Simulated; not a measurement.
A surface is cut from this relaxed crystal of GaSb:

```
Ga Sb
1.0
     0.00000    3.10692    3.10692
     3.10692    0.00000    3.10692
     3.10692    3.10692    0.00000
Ga Sb
1 1
Direct
  0.00000 0.00000 0.00000
  0.75000 0.75000 0.75000
```

Miller indices refer to the conventional cell of F-43m (No. 216), a = 6.214 Å, b = 6.214 Å, c = 6.214 Å, α = 90.00°, β = 90.00°, γ = 90.00°.

Level of theory: DFT PBE, scalar-relativistic, plane waves, PAW. Cutoff 420 eV, Gaussian smearing of 0.10 eV, no spin polarisation. A dipole correction acts along the normal.

The work function read from the bulk's Fermi level differs by 0.26 eV, so the slab's middle doesn't match the bulk reference (too thin, or relaxed to another structure or magnetic state).

A relaxed slab with low-index faces, about a nanometre thick, has these properties:

```json
{
 "Surface energy (mean of both faces)": "1.05 J/m²",
 "Work function": "4.37 eV (top), 5.19 eV (bottom)",
 "Dipole of the slab along +c, per cell": "0.09 e·Å"
}
```

(1) Which low-index plane was cut, and which atoms end it?

Spin-orbit coupling is left out, which matters for the bands of heavy elements.

Answers

(1) The (100) plane, with Ga in the top plane and Sb in the bottom one as cut, before relaxation. The planes from bottom to top: Sb, Ga, Sb, Ga, Sb, Ga, Sb, Ga.

Wall times, where recorded: PBE cell relaxation (2 atoms), 9.5 s on 2 threads; PBE single point (2 runs, 2 to 8 atoms), 22 to 55 s each on one thread; PBE relaxation (8 atoms), 2.9 min on one thread. They ran on various AMD EPYC, Arm Neoverse and Intel Xeon processors. The times give a sense of scale, and aren't a controlled comparison. The hosts were shared with other jobs. The program was a development build.
